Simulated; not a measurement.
**MgTi: what symmetry allows forces and stress to be**

```
CELL_PARAMETERS angstrom
3.03952 0.00000 0.00000
-1.51976 2.54660 -0.04316
0.00000 -0.09056 5.38698
ATOMIC_POSITIONS crystal
Mg 0.00582 0.01164 0.01819
Ti 0.66084 0.32169 0.48181
```

All numbers below come from DFT PBE, scalar-relativistic, plane waves, PAW.

Cutoff 420 eV; k points 14×14×8 on the computed 2-atom cell (Γ-centred); Gaussian smearing, width 0.10 eV; no spin polarisation.

This distorted cell has space group Cm, with 2 operations.

**Question.** Without a calculation: in which directions can each atom feel a force?

**Answer.** A force must be left unchanged by every operation that keeps its atom in place, so it lies in the space that those operations leave fixed. Atoms that the group maps onto each other feel forces of one size.
```tsv
atom	site symmetry	operations at the site	equivalent to atom	allowed force (Cartesian)
Mg1	m	2	1	in the plane normal to (1.00, 0.00, 0.00)
Ti2	m	2	2	in the plane normal to (1.00, 0.00, 0.00)
```

That leaves 4 independent force components of 6, tied by 2 conditions that the forces sum to zero, so 2 remain. A relaxation in this cell that keeps the symmetry moves the atoms in these directions alone.

**Question.** And the stress tensor?

**Answer.** It must be invariant under the point group, which leaves 4 independent components: xz, xy vanish.

**Question.** Do the computed values obey this?

**Answer.** Yes. Forces (eV/Å):
```
Mg1  0.000 -0.011 -0.573
Ti2  0.000  0.011  0.573
```

Stress (GPa, compression positive, xx yy zz yz xz xy): -4.79 -4.09 -3.36 0.30 0.00 0.00. The program imposes the same operations on density, forces and stress, so this confirms the analysis and is no independent test of the calculation.

Time and hardware: the PBE single point behind this (2 atoms in its input) took 14 s of wall time on one thread (processor not recorded). The program was a development build.
